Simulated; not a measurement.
⁷⁹Br nuclear quadrupole resonance in BiBr3

Cell: a computed structure from the Materials Project (it need not be an observed phase), taken as it stands.

Space group P2_1/c (No. 14); a = 7.2907, b = 10.2443, c = 8.2683 Å, β = 108.22°.

| site | Wyckoff | site symmetry | x | y | z |
| --- | --- | --- | --- | --- | --- |
| Bi | 4e | 1 | 0.9707 | 0.8159 | 0.8351 |
| Br5 | 4e | 1 | 0.6835 | 0.7508 | 0.0389 |
| Br8 | 4e | 1 | 0.2125 | 0.5920 | 0.1681 |
| Br12 | 4e | 1 | 0.7966 | 0.0593 | 0.8111 |

One atom of each set is listed.

Level of theory: DFT, PBE, plane waves and PAW, scalar-relativistic, 420 eV cutoff, Γ-centred 4×3×4 k-points, Fermi–Dirac smearing 0.02 eV.

⁷⁹Br: I = 3/2, Q = 308.7 mb (year-2017 value). Static lattice, zero field.

Task: Predict the zero-field ⁷⁹Br lines of each site.

Result: For I = 3/2 there is one line, ν = (|C_Q|/2)(1 + η²/3)^½.

```
site  atoms  V_zz (10²¹ V/m²)  C_Q (MHz)     η  line frequencies (MHz)
 Br5      4              29.3        218  0.82                   120.9
 Br8      4              32.9        246  0.33                   125.2
Br12      4              29.8        222  0.40                   113.9
```

Task: And for Br-81 (I = 3/2, Q = 257.9 mb) on Br8?

Result: C_Q scales with Q to 205 MHz, with lines at 104.6 MHz.

At Br8 V_zz points along its bond to Bi (within 1°). At Br12 V_zz points along its shortest bond, to Bi (within 7°).

Without spin–orbit coupling the gradients at and beside Bi can be off by some per cent, at some sites by more.

The run behind this (16 atoms in its input) took 94 s of wall time on one thread of Arm Neoverse V1. Command: `dft run input.yaml --threads 1 --pin off --max-ram 2560MiB --backend cpu --events-out ev --progress --plain --runs-dir out`. The host was shared with other jobs. The program was a development build.
